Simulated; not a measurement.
Input and command of a plane-wave DFT calculation:

```yaml
crystal:
  lattice:
    - [0.0, 3.2391, 3.2391]
    - [3.2391, 0.0, 3.2391]
    - [3.2391, 3.2391, 0.0]
  atoms:
    - { symbol: In, position: [0.0, 0.0, 0.0] }
    - { symbol: Sb, position: [0.7733945302, 0.7733945302, 0.7733945302] }
basis:
  ecutwfc: 420
kpoints:
  mp_grid: { grid: [12, 12, 12] }
hamiltonian:
  xc: pbe
scf:
  occupations: { method: gaussian, width: 0.15 }
output:
  forces: true
  stress: true
  eigenvalues: true
  write_density: true
  write_potential: true
  elf: true
  volumetric_format: npy
```

```bash
dft run input.yaml --threads 1 --pin off --max-ram 2560MiB --backend cpu --events-out ev --progress --plain --runs-dir out
```

Processor: Intel(R) Xeon(R) Processor @ 2.50GHz (Skylake/Cascade Lake), 1 thread, on a host shared with other jobs.

Question: How long does it run, and how much memory does it take?

Answer: About 48 s on 1 thread of Intel(R) Xeon(R) Processor @ 2.50GHz (Skylake/Cascade Lake), on a shared host, peak memory 0.54 GiB. It solves 18 bands at 189 k points (the mesh reduced by the symmetry that the task leaves, which can be less than the crystal's) with about 1363 plane waves, in 8 SCF iterations.
